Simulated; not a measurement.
# YSi2Ru2: further runs on the relaxed cell

One table from this session's results is given with a row withheld; the runs are named, their logs left out.

The COD entry's cell or inner coordinates are ideal or old and differ from later refinements, so a difference from it is no clean test against experiment.

Computed with an electronic-structure code (DFT r2SCAN, scalar-relativistic, plane waves, PAW, unless a step's input says otherwise).

2 further runs of the same task are left out: 2 set aside as unsound or not needed. Runs told in other sessions of the task aren't counted.

## Starting point

It takes space group I4/mmm (No. 139, tetragonal). Conventional cell: a = 4.166 Å, b = 4.166 Å, c = 9.536 Å, α = 90.00°, β = 90.00°, γ = 90.00°. Y (site symmetry 4/mmm) is surrounded by 8 Ru at 3.17 Å and 10 Si at 3.21 to 3.50 Å. Si (site symmetry 4mm) is surrounded by 4 Ru at 2.36 Å and 1 Si at 2.54 Å and 5 Y at 3.21 to 3.50 Å. Ru (site symmetry -4m2) has 4 Si at 2.36 Å in its first shell of neighbours.

Coordinates:

```cif
data_structure
_symmetry_space_group_name_H-M 'P 1'
_symmetry_Int_Tables_number 1
_cell_length_a 5.6046
_cell_length_b 5.6046
_cell_length_c 5.6046
_cell_angle_alpha 136.365
_cell_angle_beta 136.365
_cell_angle_gamma 63.417
_cell_volume 82.75
loop_
_atom_site_label
_atom_site_type_symbol
_atom_site_fract_x
_atom_site_fract_y
_atom_site_fract_z
_atom_site_occupancy
Y1 Y 0.00000 0.00000 0.00000 1
Si1 Si 0.36693 0.36693 0.00000 1
Si2 Si 0.63307 0.63307 0.00000 1
Ru1 Ru 0.75000 0.25000 0.50000 1
Ru2 Ru 0.25000 0.75000 0.50000 1
```

It is the result of an earlier relaxation at this level (volume 16.55 Å³/atom; gap on the mesh: none (metal)).

Set-up of the first run:

input.yaml

```yaml
crystal:
  lattice:
    - [-2.0619129969, 2.0619129969, 4.7198413047]
    - [2.0619129969, -2.0619129969, 4.7198413047]
    - [2.0619129969, 2.0619129969, -4.7198413047]
  atoms:
    - { symbol: "Y", position: [0.0, 0.0, 0.0] }
    - { symbol: Si, position: [0.366932259, 0.366932259, 0.0] }
    - { symbol: Si, position: [0.633067741, 0.633067741, 0.0] }
    - { symbol: Ru, position: [0.75, 0.25, 0.5] }
    - { symbol: Ru, position: [0.25, 0.75, 0.5] }
basis:
  ecutwfc: 500
kpoints:
  mp_grid: { grid: [12, 12, 12] }
hamiltonian:
  xc: r2scan
scf:
  occupations: { method: gaussian, width: 0.1 }
output:
  forces: true
  stress: true
  eigenvalues: true
relax:
  adjacent_minimum: "off"
  f_tol: 0.01
  max_steps: 30
  cell: { stress_tol: 0.1, fix: [volume] }
```

Run with:

```
$ dft run input.yaml --threads 1 --pin off --max-ram 2560MiB --backend cpu --events-out ev --progress --plain --runs-dir out
```

Steps of the session up to this table: The cell scaled to 0.97 of its volume; Volume × 1.03; Point at V/V0 = 0.94; Point at V/V0 = 1.06; Volume × 0.91; The cell scaled to 1.10 of its volume; Point at V/V0 = 0.88.

One of the session's tables, all rows but one given; the rest of the session is left out.

It belongs to the step «Fit of the equation of state». 

| volume (Å³/atom) | energy above the lowest point (meV/atom) | pressure (GPa) |
| --- | --- | --- |
| 14.564 | 151.2 | 27.54 |
| 15.060 | 79.7 | 18.80 |
| 15.557 | ? | ? |
| 16.053 | 7.8 | 5.19 |
| 16.550 | 0.0 | -0.02 |
| 17.046 | 6.9 | -4.33 |
| 17.543 | 26.0 | -7.84 |
| 18.205 | 66.2 | -11.44 |

Q: Estimate the row for volume (Å³/atom) = 15.557 from the others.

Worked estimate for «energy above the lowest point (meV/atom)». A straight line through the neighbours (15.060, 79.7) and (16.053, 7.8) gives 79.7 + (7.8 − 79.7) × (15.557 − 15.060) / (16.053 − 15.060) = 43.7; a parabola fitted to 4 rows on both sides gives 33.1.

**Answer.** energy above the lowest point (meV/atom): 33.2; pressure (GPa): 11.41. In «energy above the lowest point (meV/atom)» the line misses by +10.5 and the parabola by -0.1.

Wall time of the runs with 5 atoms in the input, where recorded: r2SCAN fixed-volume relaxation (7 runs), 3.3 to 4.8 min each; r2SCAN cell relaxation, 3.8 min. They ran on one thread of Arm Neoverse V1. This isn't a like-for-like benchmark. The hosts were shared with other jobs. The program was a development build.
